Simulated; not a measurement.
# Cu3N: substituted relatives, part 2 of 3

Aim: put other elements on the sites of Cu3N (Cu → Na), relax each crystal within the symmetry of the start, and see how size, gap and stability follow.

DFT PBE, scalar-relativistic, plane waves, PAW. Earlier steps stand in the parts before.

### 5 A loose first relaxation (Na3N)

Input file input.yaml:

```yaml
crystal:
  lattice:
    - [4.36851534, 0.0, 0.0]
    - [0.0, 4.36851534, 0.0]
    - [0.0, 0.0, 4.36851534]
  atoms:
    - { symbol: Na, position: [0.5, 0.0, 0.0] }
    - { symbol: Na, position: [0.0, 0.5, 0.0] }
    - { symbol: Na, position: [0.0, 0.0, 0.5] }
    - { symbol: "N", position: [0.0, 0.0, 0.0] }
basis:
  ecutwfc: 420
kpoints:
  mp_grid: { grid: [4, 4, 4] }
hamiltonian:
  xc: pbe
scf:
  occupations: { method: gaussian, width: 0.1 }
output:
  forces: true
  stress: true
  eigenvalues: true
relax:
  adjacent_minimum: "off"
  f_tol: 0.05
  max_steps: 60
  cell: { stress_tol: 0.5 }
```

Command:

```
> dft run input.yaml --threads 1 --pin off --max-ram 2560MiB --backend cpu --events-out ev --progress --plain --runs-dir out
```

Standard output:

```text
Warning: RAYON_NUM_THREADS=1 ignored (pool sized by the plan → 1); use --threads N
Engine: dft, x86_64-unknown-linux-gnu
Pseudopotentials: kind: paw
Pseudopotential: Na, paw, valence charge 9, recommended cutoff 420 eV (normal), Na.paw
Pseudopotential: N, paw, valence charge 5, recommended cutoff 420 eV (normal), N.paw
Functional definition: PBE
  parameter kappa = 0.804
  parameter beta = 0.06672455060314922
  exchange = pbe_x(kappa = kappa, mu = beta*pi^2/3)
  correlation = pbe_c(beta = beta)
Crystal: 4 atoms, lattice volume = 83.368 Å³
Basis set: ecut = 420 eV, 1647 PW (Γ), exchange–correlation on 60×60×60 points (8 copies of the dense FFT grid, shifted against one another)
Bands: 20, of which v1, the nominal top of the filled ones, is band 16 counted from 1 (15 counted from 0)
Symmetry: 48 space group operations
Space group: Pm-3m (ITA 221), of the structure as read, at distance tolerance 4.4e-5 Å
k-points: 10 of 64
Non-local potential: Na, projectors of the file, l = 0: 3, l = 1: 2, l = 2: 1
Non-local potential: N, projectors of the file, l = 0: 2, l = 1: 2, l = 2: 1
PAW form: soft (Blöchl's): semilocal exchange-correlation on the pseudo side does not see the compensation charge
PAW one-centre angular grid: Na, 110 points (default); XC on 64 Gauss nodes
PAW one-centre angular grid: N, 110 points (default); XC on 64 Gauss nodes
Initial density: superposition of atomic densities (neutral atoms: chi_scale 0, normalization atom), corrected by the library's trained network
Initial wavefunctions: pseudopotential atomic-orbital guess
Functional: x = pbe(κ = 0.804, μ = 0.2195149727645171), c = pbe(β = 0.06672455060314922)
SCF iter   1: F=—  HF=-4841.769505 eV  |F-HF|=—  |Δ(HF+E_count)|=         —  Δρ=4.63e-3  dr2=3.79e-2  ethr=1.77e-3  ⟨swp⟩=5.3  Hψ=823  notcnv=0
preconditioner: auto → LDOS  [insulator: Δε(μ)=0.480 eV  Ē_g=20.785 eV  σ=0.100 eV  W_gap=0.93  n_scr=18 (ndim 8)  ℏωp=20.7 eV  f_vac=0.252  D(μ)=0.99/eV (n_scr^D=6)  ε∞_Penn≈2.0  β→1.0]
SCF iter   2: F=—  HF=-4841.773661 eV  |F-HF|=—  |Δ(HF+E_count)|=   4.16e-3  Δρ=5.99e-3  dr2=5.80e-2  ethr=1.18e-4  ⟨swp⟩=2.0  Hψ=357  notcnv=0
SCF iter   3: F=—  HF=-4841.765338 eV  |F-HF|=—  |Δ(HF+E_count)|=   8.32e-3  Δρ=3.30e-4  dr2=4.34e-5  ethr=1.18e-4  ⟨swp⟩=2.0  Hψ=231  notcnv=0
SCF iter   4: F=—  HF=-4841.766493 eV  |F-HF|=—  |Δ(HF+E_count)|=   1.16e-3  Δρ=1.15e-4  dr2=5.14e-6  ethr=1.36e-7  ⟨swp⟩=2.0  Hψ=361  notcnv=0
SCF iter   5: F=—  HF=-4841.766491 eV  |F-HF|=—  |Δ(HF+E_count)|=   1.94e-6  Δρ=2.30e-5  dr2=2.23e-7  ethr=1.61e-8  ⟨swp⟩=2.0  Hψ=340  notcnv=0
SCF iter   6: F=-4841.766491 eV  HF=-4841.766491 eV  |F-HF|=5.64e-11  |Δ(HF+E_count)|=   7.91e-8  Δρ=3.26e-6  dr2=4.49e-9  ethr=3.13e-10  ⟨swp⟩=5.0  Hψ=778  notcnv=0
SCF 1 converged in 6 iterations: F = -4841.766491 eV  dr2 = 4.49e-9
relax step   1: F+E_penalty+E_count = -4841.76649106 eV  Δ(F+E_penalty+E_count) = +0.000e0 eV  max|allowed force component| = 1.358e-29 eV/Å  Δτ_max = 0.0000 Å  P = +8.927 GPa  Ω = 83.368 Å³  (6 SCF iters, dr2 threshold 1.00e-7 eV, accepted)
Crystal: 4 atoms, lattice volume = 93.684 Å³
Basis set: ecut = 420 eV, 1839 PW (Γ), exchange–correlation on 60×60×60 points (8 copies of the dense FFT grid, shifted against one another)
Initial density: handed on by an earlier stage of this run
Initial wavefunctions: those handed on with the density
iter 1 solved again at ethr=1.42e-3 eV; its pass at ethr=3.10e-3 eV (dr2=4.54e-1 eV) is discarded
SCF iter   1: F=—  HF=-4842.209795 eV  |F-HF|=—  |Δ(HF+E_count)|=         —  Δρ=1.55e-2  dr2=4.54e-1  ethr=1.42e-3  ⟨swp⟩=1.0  Hψ=1052  notcnv=0
preconditioner: auto → Resta (q_TF=auto, 2.281 Å⁻¹)  ε∞=1.9  [insulator: Δε(μ)=0.319 eV  Ē_g=20.507 eV  σ=0.100 eV  W_gap=0.91  n_scr=18 (ndim 8)  ℏωp=19.6 eV  f_vac=0.300  D(μ)=0.98/eV (n_scr^D=0)  ε∞_Penn≈1.9]
SCF iter   2: F=—  HF=-4842.231247 eV  |F-HF|=—  |Δ(HF+E_count)|=   2.15e-2  Δρ=2.02e-2  dr2=5.42e-1  ethr=1.42e-3  ⟨swp⟩=2.0  Hψ=272  notcnv=0
preconditioner: auto → LDOS  [insulator: Δε(μ)=0.737 eV  Ē_g=20.643 eV  σ=0.100 eV  W_gap=0.94  n_scr=18 (ndim 8)  ℏωp=19.6 eV  f_vac=0.267  D(μ)=1.01/eV (n_scr^D=6)  ε∞_Penn≈1.9  β→1.0]
SCF iter   3: F=—  HF=-4842.146485 eV  |F-HF|=—  |Δ(HF+E_count)|=   8.48e-2  Δρ=3.14e-3  dr2=1.13e-2  ethr=1.42e-3  ⟨swp⟩=2.0  Hψ=303  notcnv=0
SCF iter   4: F=—  HF=-4842.145258 eV  |F-HF|=—  |Δ(HF+E_count)|=   1.23e-3  Δρ=2.79e-4  dr2=5.79e-5  ethr=3.52e-5  ⟨swp⟩=2.0  Hψ=249  notcnv=0
SCF iter   5: F=—  HF=-4842.146640 eV  |F-HF|=—  |Δ(HF+E_count)|=   1.38e-3  Δρ=7.65e-5  dr2=3.08e-6  ethr=1.81e-7  ⟨swp⟩=3.0  Hψ=361  notcnv=0
SCF iter   6: F=-4842.146645 eV  HF=-4842.146645 eV  |F-HF|=2.39e-8  |Δ(HF+E_count)|=   4.44e-6  Δρ=1.52e-5  dr2=2.13e-7  ethr=1.25e-9  ⟨swp⟩=5.6  Hψ=799  notcnv=0
SCF 2 converged in 6 iterations: F = -4842.146645 eV  dr2 = 2.13e-7
relax step   2: F+E_penalty+E_count = -4842.14664487 eV  Δ(F+E_penalty+E_count) = -3.802e-1 eV  max|allowed force component| = 4.213e-30 eV/Å  Δτ_max = 0.0000 Å  P = +3.529 GPa  Ω = 93.684 Å³  energy of the carried Pulay correction = -6.537e-3 eV  (6 SCF iters, dr2 threshold 4.00e-7 eV, accepted)
Crystal: 4 atoms, lattice volume = 101.910 Å³
Basis set: ecut = 420 eV, 1935 PW (Γ), exchange–correlation on 60×60×60 points (8 copies of the dense FFT grid, shifted against one another)
iter 1 solved again at ethr=5.82e-4 eV; its pass at ethr=3.10e-3 eV (dr2=1.86e-1 eV) is discarded
SCF iter   1: F=—  HF=-4842.270646 eV  |F-HF|=—  |Δ(HF+E_count)|=         —  Δρ=9.29e-3  dr2=1.86e-1  ethr=5.82e-4  ⟨swp⟩=1.0  Hψ=1036  notcnv=0
preconditioner: auto → Resta (q_TF=auto, 2.249 Å⁻¹)  ε∞=3.4  [insulator: Δε(μ)=0.354 eV  Ē_g=6.654 eV  σ=0.100 eV  W_gap=0.91  n_scr=18 (ndim 8)  ℏωp=10.4 eV  f_vac=0.304  D(μ)=0.97/eV (n_scr^D=0)  ε∞_Penn≈3.4]
SCF iter   2: F=—  HF=-4842.263453 eV  |F-HF|=—  |Δ(HF+E_count)|=   7.19e-3  Δρ=9.52e-3  dr2=1.20e-1  ethr=5.81e-4  ⟨swp⟩=2.0  Hψ=272  notcnv=0
SCF iter   3: F=—  HF=-4842.245507 eV  |F-HF|=—  |Δ(HF+E_count)|=   1.79e-2  Δρ=1.12e-3  dr2=3.67e-3  ethr=3.75e-4  ⟨swp⟩=2.0  Hψ=277  notcnv=0
SCF iter   4: F=—  HF=-4842.245134 eV  |F-HF|=—  |Δ(HF+E_count)|=   3.73e-4  Δρ=2.85e-4  dr2=3.11e-4  ethr=1.15e-5  ⟨swp⟩=1.0  Hψ=208  notcnv=0
SCF iter   5: F=—  HF=-4842.246515 eV  |F-HF|=—  |Δ(HF+E_count)|=   1.38e-3  Δρ=1.13e-4  dr2=1.67e-5  ethr=9.72e-7  ⟨swp⟩=2.1  Hψ=243  notcnv=0
SCF iter   6: F=—  HF=-4842.246531 eV  |F-HF|=—  |Δ(HF+E_count)|=   1.66e-5  Δρ=2.76e-5  dr2=1.61e-6  ethr=5.21e-8  ⟨swp⟩=2.0  Hψ=231  notcnv=0
SCF iter   7: F=-4842.246532 eV  HF=-4842.246532 eV  |F-HF|=7.58e-8  |Δ(HF+E_count)|=   6.85e-7  Δρ=4.72e-6  dr2=3.82e-8  ethr=1.25e-9  ⟨swp⟩=5.6  Hψ=795  notcnv=0
SCF 3 converged in 7 iterations: F = -4842.246532 eV  dr2 = 3.82e-8
relax step   3: F+E_penalty+E_count = -4842.24653209 eV  Δ(F+E_penalty+E_count) = -9.989e-2 eV  max|allowed force component| = 7.151e-30 eV/Å  Δτ_max = 0.0000 Å  P = +0.702 GPa  Ω = 101.910 Å³  energy of the carried Pulay correction = -1.123e-2 eV  (7 SCF iters, dr2 threshold 4.00e-7 eV, accepted)
Crystal: 4 atoms, lattice volume = 104.182 Å³
Basis set: ecut = 420 eV, 2007 PW (Γ), exchange–correlation on 60×60×60 points (8 copies of the dense FFT grid, shifted against one another)
iter 1 solved again at ethr=3.58e-5 eV; its pass at ethr=3.10e-3 eV (dr2=1.15e-2 eV) is discarded
SCF iter   1: F=—  HF=-4842.250862 eV  |F-HF|=—  |Δ(HF+E_count)|=         —  Δρ=2.20e-3  dr2=1.07e-2  ethr=3.58e-5  ⟨swp⟩=1.0  Hψ=961  notcnv=0
preconditioner: auto → Resta (q_TF=auto, 2.241 Å⁻¹)  ε∞=3.3  [insulator: Δε(μ)=0.434 eV  Ē_g=6.717 eV  σ=0.100 eV  W_gap=0.92  n_scr=18 (ndim 8)  ℏωp=10.3 eV  f_vac=0.282  D(μ)=0.98/eV (n_scr^D=0)  ε∞_Penn≈3.3]
SCF iter   2: F=—  HF=-4842.250528 eV  |F-HF|=—  |Δ(HF+E_count)|=   3.35e-4  Δρ=2.36e-3  dr2=7.67e-3  ethr=3.36e-5  ⟨swp⟩=2.0  Hψ=241  notcnv=0
SCF iter   3: F=—  HF=-4842.249417 eV  |F-HF|=—  |Δ(HF+E_count)|=   1.11e-3  Δρ=2.87e-4  dr2=2.49e-4  ethr=2.40e-5  ⟨swp⟩=2.0  Hψ=230  notcnv=0
SCF iter   4: F=—  HF=-4842.250707 eV  |F-HF|=—  |Δ(HF+E_count)|=   1.29e-3  Δρ=8.78e-5  dr2=1.97e-5  ethr=7.77e-7  ⟨swp⟩=2.1  Hψ=232  notcnv=0
SCF iter   5: F=—  HF=-4842.250708 eV  |F-HF|=—  |Δ(HF+E_count)|=   7.33e-7  Δρ=3.86e-5  dr2=1.63e-6  ethr=6.17e-8  ⟨swp⟩=2.7  Hψ=334  notcnv=0
SCF iter   6: F=-4842.250709 eV  HF=-4842.250710 eV  |F-HF|=7.70e-8  |Δ(HF+E_count)|=   1.33e-6  Δρ=1.33e-5  dr2=1.87e-7  ethr=1.25e-9  ⟨swp⟩=5.2  Hψ=794  notcnv=0
SCF 4 converged in 6 iterations: F = -4842.250709 eV  dr2 = 1.87e-7
relax step   4: F+E_penalty+E_count = -4842.25070948 eV  Δ(F+E_penalty+E_count) = -4.177e-3 eV  max|allowed force component| = 1.347e-29 eV/Å  Δτ_max = 0.0000 Å  P = +0.067 GPa  Ω = 104.182 Å³  energy of the carried Pulay correction = -1.246e-2 eV  (6 SCF iters, dr2 threshold 4.00e-7 eV, accepted)
Basis set: ecut = 420 eV, 2007 PW (Γ), exchange–correlation on 64×64×64 points (8 copies of the dense FFT grid, shifted against one another)
Initial wavefunctions: pseudopotential atomic-orbital guess (no wavefunctions were taken with the density)
iter 1 solved again at ethr=6.02e-6 eV; its pass at ethr=3.10e-3 eV (dr2=1.93e-3 eV) is discarded
SCF iter   1: F=—  HF=-4842.267424 eV  |F-HF|=—  |Δ(HF+E_count)|=         —  Δρ=1.50e-3  dr2=2.18e-3  ethr=6.02e-6  ⟨swp⟩=2.0  Hψ=1223  notcnv=0
preconditioner: auto → Resta (q_TF=auto, 2.241 Å⁻¹)  ε∞=3.3  [insulator: Δε(μ)=0.487 eV  Ē_g=6.783 eV  σ=0.100 eV  W_gap=0.92  n_scr=18 (ndim 8)  ℏωp=10.3 eV  f_vac=0.274  D(μ)=0.99/eV (n_scr^D=0)  ε∞_Penn≈3.3]
SCF iter   2: F=—  HF=-4842.284680 eV  |F-HF|=—  |Δ(HF+E_count)|=   1.73e-2  Δρ=1.60e-3  dr2=4.19e-3  ethr=6.02e-6  ⟨swp⟩=2.0  Hψ=241  notcnv=0
SCF iter   3: F=—  HF=-4842.284308 eV  |F-HF|=—  |Δ(HF+E_count)|=   3.72e-4  Δρ=6.64e-4  dr2=4.07e-4  ethr=6.02e-6  ⟨swp⟩=2.0  Hψ=229  notcnv=0
SCF iter   4: F=—  HF=-4842.288715 eV  |F-HF|=—  |Δ(HF+E_count)|=   4.41e-3  Δρ=1.36e-4  dr2=2.32e-5  ethr=1.27e-6  ⟨swp⟩=2.0  Hψ=240  notcnv=0
SCF iter   5: F=—  HF=-4842.288367 eV  |F-HF|=—  |Δ(HF+E_count)|=   3.48e-4  Δρ=1.95e-5  dr2=2.69e-7  ethr=7.24e-8  ⟨swp⟩=2.0  Hψ=271  notcnv=0
SCF iter   6: F=—  HF=-4842.288380 eV  |F-HF|=—  |Δ(HF+E_count)|=   1.26e-5  Δρ=1.20e-5  dr2=1.23e-7  ethr=8.39e-10  ⟨swp⟩=3.0  Hψ=361  notcnv=0
SCF iter   7: F=—  HF=-4842.288380 eV  |F-HF|=—  |Δ(HF+E_count)|=   3.59e-8  Δρ=4.57e-6  dr2=6.86e-8  ethr=3.83e-10  ⟨swp⟩=3.0  Hψ=333  notcnv=0
SCF iter   8: F=—  HF=-4842.288380 eV  |F-HF|=—  |Δ(HF+E_count)|=   4.70e-9  Δρ=3.31e-6  dr2=3.61e-8  ethr=2.15e-10  ⟨swp⟩=1.1  Hψ=201  notcnv=0
SCF iter   9: F=—  HF=-4842.288380 eV  |F-HF|=—  |Δ(HF+E_count)|=  4.16e-10  Δρ=1.74e-6  dr2=9.45e-9  ethr=1.13e-10  ⟨swp⟩=1.1  Hψ=201  notcnv=0
SCF iter  10: F=-4842.288380 eV  HF=-4842.288380 eV  |F-HF|=2.00e-11  |Δ(HF+E_count)|=   1.03e-9  Δρ=1.10e-7  dr2=3.84e-11  ethr=1.25e-11  ⟨swp⟩=3.2  Hψ=564  notcnv=0
SCF 5 converged in 10 iterations: F = -4842.288380 eV  dr2 = 3.84e-11
relax step   5: F+E_penalty+E_count = -4842.28837961 eV  Δ(F+E_penalty+E_count) = -3.767e-2 eV  max|allowed force component| = 4.084e-30 eV/Å  Δτ_max = 0.0000 Å  P = +0.553 GPa  Ω = 104.182 Å³  stress off target by 5.53e-1 GPa  SCF on the basis re-selected at this cell (its energy is not comparable with the rows above)  (10 SCF iters)
basis re-selected at this cell: Δ(F+E_penalty+E_count) = -3.767e-2 eV, ΔP = +0.486 GPa vs the last step (what re-selecting the basis moved, of the pressure what is left beyond the Pulay correction that the steps carried, after the strain that the cell walked since its last selection, with what the two solves' SCF thresholds leave and, on support functions, any second-order correction that the steps lacked; it is no measure of the basis error at this ecutwfc). The dense FFT grid was sized anew with the basis: this SCF ran on 32×32×32 points, the steps before it on 30×30×30, so part of this shift can come from that change (see relax.cell in the input reference). This SCF's stress stands 5.53e-1 GPa from its target on what of the cell is left free (relax.cell.stress_tol is 5.00e-1 GPa) and its largest allowed force component is 4.08e-30 eV/Å (relax.f_tol is 5.00e-2 eV/Å): not within both, so this SCF does not close the relaxation
Crystal: 4 atoms, lattice volume = 106.233 Å³
Basis set: ecut = 420 eV, 2103 PW (Γ), exchange–correlation on 64×64×64 points (8 copies of the dense FFT grid, shifted against one another)
iter 1 solved again at ethr=2.45e-5 eV; its pass at ethr=3.10e-3 eV (dr2=7.85e-3 eV) is discarded
SCF iter   1: F=—  HF=-4842.292749 eV  |F-HF|=—  |Δ(HF+E_count)|=         —  Δρ=1.80e-3  dr2=7.67e-3  ethr=2.45e-5  ⟨swp⟩=1.0  Hψ=1000  notcnv=0
preconditioner: auto → Resta (q_TF=auto, 2.234 Å⁻¹)  ε∞=3.3  [insulator: Δε(μ)=0.430 eV  Ē_g=6.669 eV  σ=0.100 eV  W_gap=0.92  n_scr=18 (ndim 8)  ℏωp=10.2 eV  f_vac=0.286  D(μ)=0.98/eV (n_scr^D=0)  ε∞_Penn≈3.3]
SCF iter   2: F=—  HF=-4842.292528 eV  |F-HF|=—  |Δ(HF+E_count)|=   2.21e-4  Δρ=2.00e-3  dr2=5.57e-3  ethr=2.40e-5  ⟨swp⟩=2.0  Hψ=241  notcnv=0
SCF iter   3: F=—  HF=-4842.291732 eV  |F-HF|=—  |Δ(HF+E_count)|=   7.96e-4  Δρ=2.55e-4  dr2=2.15e-4  ethr=1.74e-5  ⟨swp⟩=2.0  Hψ=230  notcnv=0
SCF iter   4: F=—  HF=-4842.291379 eV  |F-HF|=—  |Δ(HF+E_count)|=   3.53e-4  Δρ=7.05e-5  dr2=1.17e-5  ethr=6.71e-7  ⟨swp⟩=2.0  Hψ=239  notcnv=0
SCF iter   5: F=—  HF=-4842.291380 eV  |F-HF|=—  |Δ(HF+E_count)|=   1.50e-6  Δρ=2.68e-5  dr2=1.12e-6  ethr=3.67e-8  ⟨swp⟩=2.8  Hψ=314  notcnv=0
SCF iter   6: F=-4842.291381 eV  HF=-4842.291381 eV  |F-HF|=3.34e-8  |Δ(HF+E_count)|=   1.02e-6  Δρ=6.41e-6  dr2=5.25e-8  ethr=1.25e-9  ⟨swp⟩=5.3  Hψ=793  notcnv=0
SCF 6 converged in 6 iterations: F = -4842.291381 eV  dr2 = 5.25e-8
relax step   6: F+E_penalty+E_count = -4842.29138141 eV  Δ(F+E_penalty+E_count) = -3.002e-3 eV  max|allowed force component| = 7.034e-30 eV/Å  Δτ_max = 0.0000 Å  P = +0.107 GPa  Ω = 106.233 Å³  energy of the carried Pulay correction = -1.175e-3 eV  (6 SCF iters, dr2 threshold 4.00e-7 eV, accepted)
iter 1 solved again at ethr=4.58e-7 eV; its pass at ethr=3.10e-3 eV (dr2=1.46e-4 eV) is discarded
SCF iter   1: F=—  HF=-4842.284561 eV  |F-HF|=—  |Δ(HF+E_count)|=         —  Δρ=4.15e-4  dr2=1.88e-4  ethr=4.58e-7  ⟨swp⟩=2.9  Hψ=1282  notcnv=0
preconditioner: auto → Resta (q_TF=auto, 2.234 Å⁻¹)  ε∞=3.3  [insulator: Δε(μ)=0.464 eV  Ē_g=6.713 eV  σ=0.100 eV  W_gap=0.92  n_scr=18 (ndim 8)  ℏωp=10.2 eV  f_vac=0.280  D(μ)=0.99/eV (n_scr^D=0)  ε∞_Penn≈3.3]
SCF iter   2: F=—  HF=-4842.291330 eV  |F-HF|=—  |Δ(HF+E_count)|=   6.77e-3  Δρ=5.07e-4  dr2=4.23e-4  ethr=4.58e-7  ⟨swp⟩=2.0  Hψ=241  notcnv=0  recentre
SCF iter   3: F=—  HF=-4842.291143 eV  |F-HF|=—  |Δ(HF+E_count)|=   1.87e-4  Δρ=1.99e-4  dr2=2.39e-5  ethr=4.58e-7  ⟨swp⟩=2.0  Hψ=239  notcnv=0
SCF iter   4: F=—  HF=-4842.292394 eV  |F-HF|=—  |Δ(HF+E_count)|=   1.25e-3  Δρ=9.01e-5  dr2=1.05e-5  ethr=7.47e-8  ⟨swp⟩=2.0  Hψ=271  notcnv=0
SCF iter   5: F=—  HF=-4842.292577 eV  |F-HF|=—  |Δ(HF+E_count)|=   1.83e-4  Δρ=2.92e-5  dr2=2.15e-6  ethr=3.27e-8  ⟨swp⟩=2.0  Hψ=225  notcnv=0
SCF iter   6: F=—  HF=-4842.292575 eV  |F-HF|=—  |Δ(HF+E_count)|=   1.72e-6  Δρ=1.72e-5  dr2=9.81e-7  ethr=6.73e-9  ⟨swp⟩=1.0  Hψ=200  notcnv=0
SCF iter   7: F=—  HF=-4842.292575 eV  |F-HF|=—  |Δ(HF+E_count)|=   2.41e-7  Δρ=1.22e-5  dr2=4.61e-7  ethr=3.07e-9  ⟨swp⟩=1.0  Hψ=200  notcnv=0
SCF iter   8: F=—  HF=-4842.292575 eV  |F-HF|=—  |Δ(HF+E_count)|=   3.25e-8  Δρ=3.98e-6  dr2=5.05e-8  ethr=1.44e-9  ⟨swp⟩=1.5  Hψ=208  notcnv=0
SCF iter   9: F=—  HF=-4842.292575 eV  |F-HF|=—  |Δ(HF+E_count)|=   5.07e-9  Δρ=1.17e-6  dr2=4.49e-9  ethr=1.58e-10  ⟨swp⟩=1.5  Hψ=208  notcnv=0
SCF iter  10: F=-4842.292575 eV  HF=-4842.292575 eV  |F-HF|=1.04e-10  |Δ(HF+E_count)|=  5.31e-10  Δρ=2.45e-7  dr2=1.52e-10  ethr=1.25e-11  ⟨swp⟩=3.2  Hψ=564  notcnv=0
SCF 7 converged in 10 iterations: F = -4842.292575 eV  dr2 = 1.52e-10
relax step   7: F+E_penalty+E_count = -4842.29257515 eV  Δ(F+E_penalty+E_count) = -1.194e-3 eV  max|allowed force component| = 1.492e-29 eV/Å  Δτ_max = 0.0000 Å  P = +0.107 GPa  Ω = 106.233 Å³  stress off target by 1.07e-1 GPa  SCF on the basis re-selected at this cell (its energy is not comparable with the rows above)  (10 SCF iters)
basis re-selected at this cell: Δ(F+E_penalty+E_count) = -1.194e-3 eV, ΔP = +0.001 GPa vs the last step (what re-selecting the basis moved, of the pressure what is left beyond the Pulay correction that the steps carried, after the strain that the cell walked since its last selection, with what the two solves' SCF thresholds leave and, on support functions, any second-order correction that the steps lacked; it is no measure of the basis error at this ecutwfc). This SCF's stress stands 1.07e-1 GPa from its target on what of the cell is left free (relax.cell.stress_tol is 5.00e-1 GPa) and its largest allowed force component is 1.49e-29 eV/Å (relax.f_tol is 5.00e-2 eV/Å): within both
SCF converged after 10 iterations
Free energy (F): -4842.292575 eV
Harris-Foulkes:  -4842.292575 eV  (|F-HF|=1.04e-10)
Internal energy: -4842.287645 eV  (E = F + TS)
E sigma→0 (E₀):  -4842.290110 eV
Entropy (-TS):   -0.004931 eV (-1.233 meV/atom)
Fermi energy:    1.588363 eV
--- Per-component energies (eV) ---
  E_band       = -700.097231
  E_kinetic    = 487.775649
  E_local      = -4791.994212  (includes V_loc(G=0)·N_el)
  E_nonlocal   = 392.124684
  E_hartree    = 1786.924324
  E_xc         = -175.974221
  E_vxc        = -225.183646  (∫ρ·V_xc dr)
  E_paw        = -915.430291  (= ΣΔE_a)
  E_vpaw       = -136.667932  (= ΣTr[D̂ρ^β])
  E_aug_tail   = -0.000062  (compensation charges beyond the density's cutoff)
  E_ewald      = -1625.713517
  E_smearing   = -0.004931  (= −TS)
  E_closure    = -0.000000  (closes the sum)
  Σ components = -4842.292575   (vs F -4842.292575, Δ=0.00e0)
--- Forces (eV/Å), atoms counted from 1 ---
  atom   1  Na     0.00000000     0.00000000     0.00000000
  atom   2  Na     0.00000000    -0.00000000     0.00000000
  atom   3  Na     0.00000000     0.00000000    -0.00000000
  atom   4  N      0.00000000     0.00000000    -0.00000000
  max |Σ_I F_I| component: 2.03e-29 eV/Å
--- Stress (GPa, compression-positive) ---
        0.107418       0.000000      -0.000000
        0.000000       0.107418       0.000000
       -0.000000       0.000000       0.107418
  P = ⅓ Tr σ = 0.1074 GPa (1.074 kbar)
--- Band table (eV; the first three rows and the last of 10) ---
  k-point 0: bands = ["-49.6686", "-49.6595", "-49.6595", "-21.6785", "-21.6785", "-21.6785", "-21.6592", "-21.6592", "-21.6592", "-21.4462", "-21.4462", "-21.4462", "-9.5404", "0.7689", "1.3613", "1.3613", "1.3613", "6.5230", "6.5230", "7.7163"]
  k-point 1: bands = ["-49.6674", "-49.6607", "-49.6595", "-21.6762", "-21.6749", "-21.6749", "-21.6611", "-21.6611", "-21.6598", "-21.4532", "-21.4477", "-21.4477", "-9.4915", "0.3552", "1.3992", "1.3992", "1.9434", "5.0116", "6.8750", "7.5917"]
  k-point 2: bands = ["-49.6655", "-49.6625", "-49.6595", "-21.6738", "-21.6689", "-21.6689", "-21.6654", "-21.6654", "-21.6604", "-21.4604", "-21.4492", "-21.4492", "-9.4417", "0.0681", "1.4381", "1.4381", "2.9957", "3.4316", "7.4182", "7.4368"]
  k-point 9: bands = ["-49.6625", "-49.6625", "-49.6625", "-21.6982", "-21.6982", "-21.6982", "-21.6351", "-21.6351", "-21.6351", "-21.5510", "-21.4139", "-21.4139", "-9.2574", "0.8333", "0.8333", "0.8333", "4.3730", "4.3730", "4.3730", "4.8131"]
--- Relaxed structure (5 steps of the walk, 5 accepted, 2 SCFs on fresh bases) ---
  F+E_penalty+E_count = -4842.29257515 eV   max|allowed force component| = 1.492e-29 eV/Å   (the final SCF, on the basis selected at the relaxed cell)
  cell:  # Å, volume = 106.2325 Å³
    - [4.736081307271937, -4.8148248609680905e-34, 1.79753461476142e-33]
    - [-7.382731453484404e-34, 4.736081307271937, 6.419766481290787e-35]
    - [2.311115933264683e-33, 6.419766481290787e-35, 4.736081307271937]
  atoms:
    - { symbol: Na, position: [0.5, -3.4442657328857955e-37, 2.296177155438375e-37] }
    - { symbol: Na, position: [-1.3777062933004757e-36, 0.5, -6.888531466464826e-37] }
    - { symbol: Na, position: [-1.3777062932662322e-36, 3.0998391598172794e-36, 0.5] }
    - { symbol: N, position: [-4.592354310558871e-37, -1.2628974354629992e-36, 6.888531466389635e-37] }
```

It took 6.7 s on 1 thread of Intel Xeon 6975P-C (Granite Rapids), shared host; peak memory 0.38 GiB.

The steps of the relaxation:

```csv
step,E - E(step 1) (eV/cell),largest force component (eV/Å),pressure (GPa),volume (Å³)
1,0.0000,0.0000,8.93,83.37
2,-0.3802,0.0000,3.53,93.68
3,-0.4800,0.0000,0.70,101.91
4,-0.4842,0.0000,0.07,104.18
5,-0.5219,0.0000,0.55,104.18
6,-0.5249,0.0000,0.11,106.23
7,-0.5261,0.0000,0.11,106.23
```

Step 1 is the start. Steps 5, 7 each repeat the geometry before them on a plane-wave basis chosen anew, so the energy can jump there without any move.

|  | before | after | change |
| --- | --- | --- | --- |
| a (Å) | 4.369 | 4.736 | +8.4 % |
| b (Å) | 4.369 | 4.736 | +8.4 % |
| c (Å) | 4.369 | 4.736 | +8.4 % |
| volume (Å³/atom) | 20.84 | 26.56 | +27.4 % |
| shortest distance (Å) | 2.184 | 2.368 | +8.4 % |
| space group (0.01 Å) | Pm-3m | Pm-3m | same |

The run keeps the 48 symmetry operations of the start, so it could not have lowered the symmetry.

(Continued in part 3 of 3.)
